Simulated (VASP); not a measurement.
Here is a VASP 6.6.1 calculation.

File INCAR:

```
SYSTEM = PtSe2
ALGO = Normal ; EDIFF = 1E-7
EDIFFG = -0.005 ; ENCUT = 600
GGA = PE ; IBRION = 2
ISIF = 3 ; ISMEAR = 0
IVDW = 12 ; KPAR = 4
LASPH = .TRUE. ; LATTICE_CONSTRAINTS = .TRUE. .TRUE. .FALSE.
LCHARG = .FALSE. ; LREAL = .FALSE.
LWAVE = .FALSE. ; NELM = 80
NSW = 90 ; PREC = Accurate
SIGMA = 0.03
```

File KPOINTS:

```
k-points
0
G
  9 9 1
  0 0 0
```

The input POSCAR:

```
PtSe2                                   
1.0
    3.7496855849      0.0000000000      0.0000000000
   -1.8748427925      3.2473229690      0.0000000000
    0.0000000000      0.0000000000     35.7170000000
  Se              Pt            
     8     4
Direct
     0.6666666699999979    0.3333333300000021    0.2575440991351267
     0.3333333300000021    0.6666666699999979    0.3302187532180956
     0.6666666699999979    0.3333333300000021    0.3953450855495583
     0.3333333300000021    0.6666666699999979    0.4678383182203616
     0.6666666699999979    0.3333333300000021    0.5321616817796383
     0.3333333300000021    0.6666666699999979    0.6046549144504415
     0.6666666699999979    0.3333333300000021    0.6697812467819048
     0.3333333300000021    0.6666666699999979    0.7424559008648730
     0.0000000000000000    0.0000000000000000    0.2943484926984923
     0.0000000000000000    0.0000000000000000    0.4316112116262178
     0.0000000000000000    0.0000000000000000    0.5683887883737822
     0.0000000000000000    0.0000000000000000    0.7056515073015077
```

Potentials or basis: VASP PAW PBE potentials, release 64 (Se, Pt).

The run is started by

```bash
$ cat potpaw_PBE.64/Se/POTCAR potpaw_PBE.64/Pt/POTCAR > POTCAR
$ mpirun -np 4 vasp_std > vasp.out
```

Task: Estimate the relaxed volume.

Result: 36.26 Å³/atom.

Task: Predict the relaxed cell.

Result: a = 3.751 Å, b = 3.751 Å, c = 35.717 Å, α = 90.00°, β = 90.00°, γ = 120.00°.

Step by step:
```csv
step,energy change (eV),largest force (eV/Å),pressure (GPa),volume (Å³)
1,0.0000,0.0097,-0.04,434.91
2,0.0000,0.0072,-0.04,434.91
3,-0.0001,0.0187,-0.03,434.92
4,-0.0001,0.0181,-0.03,434.93
5,-0.0001,0.0166,-0.04,434.97
6,-0.0001,0.0135,-0.05,435.04
7,-0.0002,0.0131,-0.06,435.18
8,-0.0002,0.0253,-0.09,435.47
9,-0.0002,0.0169,-0.07,435.27
10,-0.0002,0.0179,-0.06,435.24
11,-0.0003,0.0224,-0.04,435.17
12,-0.0003,0.0314,0.00,435.01
13,-0.0004,0.0275,-0.01,435.04
14,-0.0004,0.0184,-0.01,435.10
15,-0.0004,0.0168,-0.03,435.21
16,-0.0005,0.0113,-0.02,435.14
17,-0.0005,0.0087,-0.03,435.18
18,-0.0005,0.0084,-0.05,435.26
19,-0.0005,0.0091,-0.05,435.24
20,-0.0005,0.0109,-0.04,435.18
21,-0.0005,0.0145,-0.03,435.06
22,-0.0005,0.0160,-0.03,435.01
23,-0.0006,0.0121,-0.03,435.01
24,-0.0006,0.0102,-0.02,435.00
25,-0.0006,0.0098,-0.03,435.08
26,-0.0006,0.0107,-0.04,435.23
27,-0.0007,0.0054,-0.02,435.17
28,-0.0007,0.0054,-0.02,435.17
29,-0.0007,0.0049,-0.02,435.18
```

The run has no spin-orbit coupling, so splittings on Pt are missing.

The PBE+D3(BJ) cell relaxation behind this (12 atoms in its input) needed 36 min on 4 MPI ranks of Intel Xeon Platinum 8259CL (Skylake/Cascade Lake). The host was shared with other jobs, which can slow a run.
